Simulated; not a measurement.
Theory: DFT PBE, scalar-relativistic, plane waves, PAW. Settings: cutoff 420 eV, Γ-centred meshes spaced at most about 0.3 Å⁻¹, and about 0.25 Å⁻¹ or finer for metals (2π included), Gaussian smearing. No spin polarisation.

Each guess is relaxed in cell and atoms at zero pressure, on a coarse mesh first where it starts far from rest and then on a converged one. The steps can't lower the symmetry of the start, but it can rise. Energies are static (0 K, no zero-point motion).

This guess for Sn4As3 isn't its lowest structure:

Space group F-43m (No. 216). a = 9.492 Å, b = 9.492 Å, c = 9.492 Å, α = 90.00°, β = 90.00°, γ = 90.00°
```
atom  site  symmetry       x       y       z
  Sn   16e       .3m  0.3738  0.1262  0.3738
  As    4b      -43m  0.5000  0.0000  0.0000
  As    4d      -43m  0.2500  0.2500  0.7500
  As    4c      -43m  0.2500  0.2500  0.2500
```

Q: What does it relax into?

A: F-43m at 30.5 Å³/atom → F-43m at 36.8 Å³/atom. Conventional cell: a = 10.097 Å. Around Sn lie 1 As at 2.55 Å, 3 Sn at 2.98 Å, 6 As at 4.14–4.26 Å and 3 Sn at 4.16 Å; As on its first site is surrounded by 12 Sn at 4.26 Å and 8 As at 4.37 Å (long contacts); around As on its second site lie 12 Sn at 4.14 Å and 4 As at 4.37 Å (long contacts); around As on its third site lie 4 Sn at 2.55 Å and 4 As at 4.37 Å.

```
CELL_PARAMETERS angstrom
0.00000 5.04825 5.04825
5.04825 0.00000 5.04825
5.04825 5.04825 0.00000
ATOMIC_POSITIONS crystal
Sn 0.31302 0.89566 0.89566
Sn 0.89566 0.31302 0.89566
Sn 0.89566 0.89566 0.31302
Sn 0.89566 0.89566 0.89566
As 0.50000 0.50000 0.50000
As 0.25000 0.25000 0.25000
As 0.75000 0.75000 0.75000
```

Q: Compare it with the lowest Sn4As3 structure at this level.

A: It lies 1.16 eV/atom above the lowest of the 4 forms computed, a structure that the Crystallography Open Database (COD) lists. Space group R-3m (No. 166), trigonal, a = 4.147 Å, c = 36.852 Å. Sn on its first site has 3 As at 2.79 Å and 3 Sn at 3.34 Å; Sn on its second site has 3 As at 2.89 Å and 3 As at 3.07 Å; As on a site of symmetry -3m is surrounded by 6 Sn at 2.89 Å; As on a site of symmetry 3m has 3 Sn at 2.79 Å and 3 Sn at 3.07 Å. That form has 26.1 Å³/atom and no gap on its mesh, nor has the guess's end. Counting As atoms around Sn (those within 1.25 times the shortest such distance or 1.15 times the sum of covalent radii; a slash parts the counts of unlike sites), the guess's end has Sn 1 and the lowest form has Sn 3/6.

In R-3m, F-43m an odd number of electrons in the primitive cell allows no gap without spin; a larger cell or a magnetic state could open one. Some candidate types were left out of the draw beforehand, so a known form may be missing.
